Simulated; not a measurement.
Input and command of a calculation (plane waves; scalar-relativistic PAW potentials unless the input names others):

```yaml
crystal:
  lattice:
    - [4.6176194, 0.0, 0.0]
    - [0.0, 4.6176194, 0.0]
    - [0.0, 0.0, 4.6176194]
  atoms:
    - { symbol: Cs, position: [0.0, 0.0, 0.0] }
    - { symbol: Hg, position: [0.5, 0.5, 0.5] }
    - { symbol: F, position: [0.0, 0.5, 0.5] }
    - { symbol: F, position: [0.5, 0.0, 0.5] }
    - { symbol: F, position: [0.5, 0.5, 0.0] }
  symmetry: { detect: false }
kpoints:
  mp_grid: { grid: [8, 8, 8] }
hamiltonian:
  xc: pbesol
scf:
  occupations: { method: gaussian, width: 0.05 }
  convergence: { dr2_threshold: 1.0e-11 }
output:
  forces: true
  eigenvalues: true
  stress: true
accuracy: low
```

```bash
dft run input.yaml --threads 1 --pin off --max-ram 1331MiB --backend cpu --events-out ev --progress --plain --runs-dir out
```

Abridged log:
```
Basis set: ecut = 420 eV, 1935 PW (Γ), exchange–correlation on 64×64×64 points (8 copies of the dense FFT grid, shifted against one another)
Bands: 30, of which v1, the nominal top of the filled ones, is band 25 counted from 1 (24 counted from 0)
Symmetry: 1 space group operations
k-points: 260 of 512 (time reversal used)
SCF iter   1: F=—  HF=-21656.722823 eV  |F-HF|=—  |Δ(HF+E_count)|=         —  Δρ=1.25e-2  dr2=1.01e-1  ethr=1.77e-3  ⟨swp⟩=6.4  Hψ=33479  notcnv=0
SCF iter   2: F=—  HF=-21656.697721 eV  |F-HF|=—  |Δ(HF+E_count)|=   2.51e-2  Δρ=3.05e-3  dr2=4.27e-3  ethr=2.03e-4  ⟨swp⟩=2.0  Hψ=16378  notcnv=0  defer=258
SCF iter   3: F=—  HF=-21656.696876 eV  |F-HF|=—  |Δ(HF+E_count)|=   8.45e-4  Δρ=8.16e-4  dr2=5.05e-4  ethr=8.53e-6  ⟨swp⟩=2.0  Hψ=12737  notcnv=0  defer=258
SCF iter   4: F=—  HF=-21656.696958 eV  |F-HF|=—  |Δ(HF+E_count)|=   8.21e-5  Δρ=1.88e-4  dr2=2.97e-5  ethr=1.01e-6  ⟨swp⟩=3.0  Hψ=12735  notcnv=0  defer=258
SCF iter   5: F=—  HF=-21656.696946 eV  |F-HF|=—  |Δ(HF+E_count)|=   1.22e-5  Δρ=3.81e-5  dr2=1.46e-6  ethr=5.94e-8  ⟨swp⟩=2.0  Hψ=11823  notcnv=0  defer=258
SCF iter   6: F=—  HF=-21656.696956 eV  |F-HF|=—  |Δ(HF+E_count)|=   1.08e-5  Δρ=2.46e-5  dr2=4.11e-7  ethr=2.93e-9  ⟨swp⟩=2.0  Hψ=12904  notcnv=0  defer=258
SCF iter   7: F=—  HF=-21656.696956 eV  |F-HF|=—  |Δ(HF+E_count)|=   3.13e-8  Δρ=8.10e-6  dr2=5.80e-8  ethr=8.23e-10  ⟨swp⟩=2.1  Hψ=12922  notcnv=0  defer=258
SCF iter   8: F=—  HF=-21656.696956 eV  |F-HF|=—  |Δ(HF+E_count)|=   2.63e-8  Δρ=1.67e-6  dr2=4.24e-9  ethr=1.16e-10  ⟨swp⟩=2.0  Hψ=11798  notcnv=0  defer=258
SCF iter   9: F=—  HF=-21656.696956 eV  |F-HF|=—  |Δ(HF+E_count)|=   4.29e-9  Δρ=3.96e-7  dr2=1.87e-10  ethr=8.49e-12  ⟨swp⟩=2.0  Hψ=11667  notcnv=0  defer=258
SCF iter  10: F=—  HF=-21656.696956 eV  |F-HF|=—  |Δ(HF+E_count)|=  2.07e-10  Δρ=2.09e-7  dr2=2.80e-11  ethr=1.00e-12  ⟨swp⟩=2.1  Hψ=11390  notcnv=0  defer=258
SCF iter  11: F=-21656.696956 eV  HF=-21656.696956 eV  |F-HF|=3.64e-12  |Δ(HF+E_count)|=  3.64e-12  Δρ=1.10e-7  dr2=7.63e-12  ethr=1.00e-12  ⟨swp⟩=10.0  Hψ=36268  notcnv=0
SCF 1 converged in 11 iterations: F = -21656.696956 eV  dr2 = 7.63e-12
SCF converged after 11 iterations
Free energy (F): -21656.696956 eV
Harris-Foulkes:  -21656.696956 eV  (|F-HF|=3.64e-12)
Internal energy: -21656.696956 eV  (E = F + TS)
E sigma→0 (E₀):  -21656.696956 eV
Fermi energy:    5.375883 eV
--- Forces (eV/Å), atoms counted from 1 ---
  atom   1  Cs     0.00000000     0.00000000     0.00000000
  atom   2  Hg     0.00000000     0.00000000     0.00000000
  atom   3  F      0.00000000     0.00000000     0.00000000
  atom   4  F      0.00000000     0.00000000     0.00000000
  atom   5  F      0.00000000     0.00000000     0.00000000
--- Stress (GPa, compression-positive) ---
       -1.615981       0.000000       0.000000
        0.000000      -1.615981       0.000000
        0.000000       0.000000      -1.615974
  P = ⅓ Tr σ = -1.6160 GPa (-16.160 kbar)
```

Apart from outputs and empty bands, the input differs from a reference run on usual settings in crystal.symmetry: not typed → {"detect": false}; accuracy: not typed → "low"; scf.convergence.dr2_threshold: not typed → 1e-11; basis.ecutwfc: 420 → not typed. The reference, at the same geometry (not necessarily relaxed), gave pressure -1.62 GPa, largest force 0.000 eV/Å, gap on the mesh 0.54 eV. This run converged in 11 SCF iterations (reference: 6) with an energy at zero smearing within 0.01 meV/atom of the reference's, pressure -1.62 GPa, largest force 0.000 eV/Å, gap on the mesh 0.54 eV. Its accuracy level is looser than usual, yet energy, pressure and forces hardly moved.

Run times: of two timed runs behind this (inputs of 5 atoms), the shorter took 3.1 s of wall time and the longer 38 s, on one thread (processor not recorded). Among them: PBEsol single point, 3.1 s. The program was a development build.
